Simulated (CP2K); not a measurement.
## HgS under changes of volume

One of the cells (25.047 Å³/atom); the others are scaled copies at fixed shape and fractional positions:

```
Hg S
1.0
     4.13778    0.00000    0.00000
     2.06889    3.58342    0.00000
     2.06889    1.19447    3.37848
Hg S
1 1
Direct
  0.00000 0.00000 0.00000
  0.75000 0.75000 0.75000
```

Measurements of this composition are mostly on another form, of space group No. 152.

| Quantity | Value |
| --- | --- |
| Program | CP2K 2026.2 |
| Functional | PBE |
| Potentials or basis | POTENTIAL_UZH Hg GTH-PBE-q12, S GTH-PBE-q6; TZVP-MOLOPT-PBE-GTH basis |
| Density cutoff | 6123 eV |
| k mesh | 8 × 8 × 8 |
| Occupations | fermi-dirac, width 0.05 eV |
| Spin | no spin polarisation |

```csv
volume (Å³/atom),energy over the lowest point (meV/atom),pressure (GPa)
23.544,99.74,10.3
24.045,70.52,8.4
24.546,47.08,6.6
25.047,?,?
25.548,15.21,3.7
26.049,5.74,2.4
26.550,0.00,1.3
```

Problem. What does the run at 25.047 Å³/atom give?

Solution. Energy over the lowest point 28.83 meV/atom; pressure 5.1 GPa.

Worked out: A Birch-Murnaghan fit of order 3 (a polynomial in V^(-2/3)) to the other rows has its minimum at 27.20 Å³/atom, just outside them, with B0 = V·E''(V) = 50 GPa and B' = 4.9. It gives 28.83 meV/atom at 25.047 Å³/atom, against the run's 28.83, and -dE/dV = 5.1 GPa, against 5.1.

Energies are extrapolated to zero smearing.

Caveats: the basis of atomic orbitals isn't converged, which shifts pressures, moduli and gaps.

Cost: 7 timed runs behind this (PBE single point; inputs of 2 atoms) took 21 to 28 s of wall time each (median 24 s), on one thread of Intel Xeon 6975P-C (Granite Rapids). Launch command: `OMP_NUM_THREADS=1 cp2k.psmp -i hgs_eos.inp -o hgs_eos.out`. The hosts were shared with other jobs, which can slow a run.
